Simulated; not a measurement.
**TaRu: single point with PBE**

TaRu:

```
Ta Ru
1.0
     1.65412   -2.34161    0.00000
     1.65412    2.34161    0.00000
     0.00000    0.00000    4.16242
Ta Ru
1 1
Direct
  0.50000 0.50000 0.50000
  0.00000 0.00000 0.00000
```

The cell comes from a database or a generator and needn't be the stable form of this composition.

```
Program             : unnamed code
Task                : single point
Functional          : PBE
Potentials or basis : built-in PAW
Cutoff              : 420 eV (not typed: the program's choice for these potentials)
k mesh              : 10 × 10 × 7
Occupations         : gaussian, width 0.028 eV
Spin                : no spin polarisation
```

```yaml
Pressure: -0.7 GPa
Band_gap_on_the_k_mesh: none (metal or under the smearing width)
```

Stress tensor (GPa, compression positive):
```
 0.23  0.00  0.00
 0.00 -2.61  0.00
 0.00  0.00  0.15
```

Levels at points of the mesh, in eV from the Fermi level:
```
             k point  band 13  band 14  band 15  band 16  band 17  band 18
  (0.00, 0.00, 0.00)    -1.61    -0.34    -0.31     0.98     2.47     3.54
 (0.00, -0.50, 0.00)    -1.87    -1.50    -0.76     0.01     2.86     3.44
(-0.50, -0.50, 0.00)     0.52     1.09     1.87     3.07     4.03     5.23
```

Run time: 2 s on 2 threads of Arm Neoverse V1 (shared host), peak memory 0.35 GiB.

Spin-orbit coupling is left out, which matters for the levels of Ta.
